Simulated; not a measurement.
Relaxing niobium (bcc)

The calculation used an electronic-structure code, DFT, LDA (PW92), plane waves (420 eV) with PAW, scalar-relativistic. (PAW data from PBE, frozen cores regenerated.)

k-point mesh 13×13×13, Fermi-Dirac smearing 0.1 eV, no spin polarisation. Cell and atoms relax.

Starting structure:

```xyz
1
Lattice="-1.6502 1.6502 1.6502 1.6502 -1.6502 1.6502 1.6502 1.6502 -1.6502" Properties=species:S:1:pos:R:3 pbc="T T T"
Nb    0.0000    0.0000    0.0000
```

**Question.** The pressure at the start is -8.6 GPa. By how much does the volume change?

**Answer.** From 17.98 to 17.10 Å³ per atom, -4.8 %. The final cell has a = 3.246 Å.

**Question.** How much energy does the relaxation gain?

**Answer.** 24.4 meV per atom.

Path of the relaxation (the plane waves are chosen anew near the end, which can shift the energy a little):

```json
{"step": "0", "E − E(final) (meV/atom)": "24.38", "V (Å³/atom)": "17.975", "P (GPa)": "-8.61", "max force (eV/Å)": "0.000"}
{"step": "1", "E − E(final) (meV/atom)": "0.42", "V (Å³/atom)": "17.223", "P (GPa)": "-1.30", "max force (eV/Å)": "0.000"}
{"step": "2", "E − E(final) (meV/atom)": "-0.08", "V (Å³/atom)": "17.095", "P (GPa)": "0.10", "max force (eV/Å)": "0.000"}
{"step": "3", "E − E(final) (meV/atom)": "-0.08", "V (Å³/atom)": "17.104", "P (GPa)": "0.00", "max force (eV/Å)": "0.000"}
{"step": "4", "E − E(final) (meV/atom)": "0.00", "V (Å³/atom)": "17.104", "P (GPa)": "0.00", "max force (eV/Å)": "0.000"}
```

Time and hardware: the run behind this took 8.6 s of wall time on one thread (processor not recorded). The program was a development build.
